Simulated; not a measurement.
The system is B2Ru.

```
CELL_PARAMETERS angstrom
2.86500 0.00000 0.00000
0.00000 4.64500 0.00000
0.00000 0.00000 4.04500
ATOMIC_POSITIONS crystal
Ru 0.50000 0.50000 0.15080
Ru 0.00000 0.00000 0.84920
B 0.50000 0.69100 0.63900
B 0.50000 0.30900 0.63900
B 0.00000 0.19100 0.36100
B 0.00000 0.80900 0.36100
```

Base run:

* Program: an electronic-structure code
* Functional: LDA
* Potentials or basis: built-in PAW
* Cutoff: 420 eV
* Density cutoff: 1680 eV
* k mesh: 9 × 6 × 7
* Occupations: fermi-dirac, width 0.05 eV
* Spin: no spin polarisation

Its results: band gap on the k mesh none (metal or under the smearing width); pressure -10.5 GPa; largest force 0.460 eV/Å.

The run is repeated on the same cell with these changes: functional from LDA to r2SCAN; cutoff from 420 eV to 500 eV; density cutoff from 1680 eV to 2000 eV. What comes out?

Band gap on the k mesh none (metal or under the smearing width); pressure -1.0 GPa; largest force 0.480 eV/Å.

Caveats: the PAW data sets come from PBE, with cores solved anew for the run's functional, which leaves a small shift of forces and pressure.

Not every run made on this cell is shown here.

Wall-clock times with 6 atoms in the input: LDA band structure, 35 s; r2SCAN band structure, 50 s. They ran on 2 threads of Intel Xeon at 2.5 GHz (Skylake/Cascade Lake). Each time covers all that its run computed. The hosts were shared with other jobs. The program was a development build.
